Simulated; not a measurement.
# An inverse problem

Cell vectors (Å):

```
0.0000 2.0523 2.0523
2.0523 0.0000 2.0523
2.0523 2.0523 0.0000
```

```
atom       a       b       c
   X  0.0000  0.0000  0.0000
```

Level of theory: r²SCAN, all-electron LAPW, scalar-relativistic. k mesh 22×22×22, strains of ±0.005, Fermi-Dirac smearing of 0.100 eV.

Elastic constants of a crystal by Kohn-Sham DFT: slopes of the stress over finite engineering strains of the given cell, Voigt indices, Cartesian axes as in the cell vectors.

```tsv
index	elastic (GPa)
11	128.2
12	91.2
44	52.5
```

All X atoms are one element. Which one was computed?

Ag; the crystal is Ag (Fm-3m).

Limits of these numbers: responses of metals move with mesh and smearing.

Time and hardware: the r2SCAN elastic-constant run behind this took 7.4 min on one thread of Arm Neoverse V2, with a peak memory of 1.9 GiB. The host was shared, so the time is rough. The program was a development build.
